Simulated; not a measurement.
## Property card for NiS

All numbers below come from an electronic-structure code, DFT PBEsol, scalar-relativistic, plane waves, PAW.

Settings: cutoff 420 eV, Γ-centred mesh 12×12×12 on the computed 6-atom cell, Gaussian smearing of 0.10 eV; no spin polarisation.

The structure is relaxed at this level of theory with its symmetry kept. Whether it is the stable form of this composition wasn't checked.

The structure is trigonal, space group R3m (No. 160). Conventional cell: a = 9.409 Å, b = 9.409 Å, c = 3.094 Å, α = 90.00°, β = 90.00°, γ = 120.00°. Ni (site symmetry m) has 5 S at 2.21 to 2.32 Å and 2 Ni at 2.49 Å as nearest neighbours. S (site symmetry m) is surrounded by 5 Ni at 2.21 to 2.32 Å.

```
Volume per atom                                                   : 13.18 Å³
Formation energy from the elements' standard states (uncorrected) : -0.471 eV/atom
Kohn–Sham band gap                                                : none (metal)
Density of states at the Fermi level                              : 2.68 states/eV per cell
Löwdin character within 0.5 eV of the Fermi level                 : Ni 3d 54 %, S 3p 39 %
Bulk modulus                                                      : 145 GPa
Its pressure derivative                                           : 5.1
Bader charges (e)                                                 : Ni (3 in the cell) 0.47, S (3 in the cell) -0.47
```

A ferromagnetic start lost its moments in a first run, so spin was left out; other magnetic orders weren't tried.

Cost: 9 runs of about 21 core-minutes in all, on Intel Xeon 6975P-C (Granite Rapids) (shared hosts).